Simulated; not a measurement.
**NbTe2: relaxation of cell and atoms with r2SCAN+U**

The system is NbTe2.

```
CELL_PARAMETERS angstrom
3.72046 0.00000 0.00000
-1.86023 3.22202 0.00000
0.00000 0.00000 7.14827
ATOMIC_POSITIONS crystal
Te 0.33333 0.66667 0.25437
Te 0.66667 0.33333 0.74563
Nb 0.00000 0.00000 0.00000
```

Measurements of this composition are mostly on another form, of space group No. 12.

- Program: an electronic-structure code
- Task: relaxation of cell and atoms
- Functional: r2SCAN
- Potentials or basis: built-in PAW
- Cutoff: 500 eV (not typed: the program's choice for these potentials)
- k mesh: 8 × 8 × 4
- Occupations: fermi-dirac, width 0.05 eV
- Spin: no spin polarisation
- Hubbard terms: Nb d U = 8 eV
- Hubbard projectors: ortho-atomic (the default)
- Double counting: fll (the default)

```yaml
Relaxed_volume: 34.24 Å³/atom
Relaxed_cell: a = 4.123 Å, b = 4.123 Å, c = 6.978 Å, α = 90.00°, β = 90.00°, γ = 120.00°
Space_group_after_relaxing_to_0.05_Å: P-3m1 (No. 164)
Energy_gained_by_relaxing: 100.2 meV/atom
Ionic_steps: 9
Pressure_after_relaxing: 0.0 GPa
Band_gap_on_the_k_mesh: none (metal or under the smearing width)
```

The path:
```tsv
step	energy change (eV)	largest force (eV/Å)	volume (Å³)
1	0.0000	0.4486	85.69
2	-0.2105	0.3229	95.45
3	-0.2794	0.2846	104.37
4	-0.2929	0.0343	103.83
5	-0.2947	0.0079	103.68
6	-0.2955	0.0166	103.15
7	-0.2956	0.0074	102.60
8	-0.2956	0.0004	102.73
9	-0.3006	0.0005	102.73
```

Final structure:
```
CELL_PARAMETERS angstrom
4.12318 0.00000 0.00000
-2.06159 3.57078 0.00000
0.00000 0.00000 6.97759
ATOMIC_POSITIONS crystal
Te 0.33333 0.66667 0.24578
Te 0.66667 0.33333 0.75422
Nb 0.00000 0.00000 0.00000
```

Levels at points of the mesh, in eV from the Fermi level:
| k point | band 20 | band 21 | band 22 | band 23 | band 24 | band 25 | band 26 | band 27 |
| --- | --- | --- | --- | --- | --- | --- | --- | --- |
| (0.00, 0.00, 0.00) | -0.67 | -0.67 | -0.64 | -0.47 | -0.47 | 3.00 | 3.31 | 3.31 |
| (0.00, 0.00, -0.50) | -2.52 | -0.60 | -0.60 | -0.60 | -0.60 | 3.19 | 3.50 | 3.50 |
| (0.00, -0.50, 0.00) | -2.83 | -2.81 | -2.01 | -0.55 | 1.66 | 2.57 | 2.79 | 3.79 |
| (0.00, -0.50, -0.50) | -3.23 | -1.82 | -1.79 | -0.27 | 1.33 | 2.64 | 3.22 | 3.56 |

Eigenvalues of the final occupation matrices:
```tsv
site	spin	trace	eigenvalues
site 1	1	1.85	0.07 0.17 0.17 0.72 0.72
```

Wall time 87 s on 2 threads of Arm Neoverse V1, on a shared host, peak memory 0.71 GiB.

Caveat: the volume moved by over 15 %; the plane-wave basis is chosen anew once the cell has moved, so the energies of steps on either side of that aren't comparable; U without spin polarisation on a metal has little footing; the PAW data sets come from PBE, with cores solved anew for the run's functional, which leaves a small shift of forces and pressure; the U is typed as a test and isn't derived for this compound. The run has no spin-orbit coupling, so splittings on Te are missing.
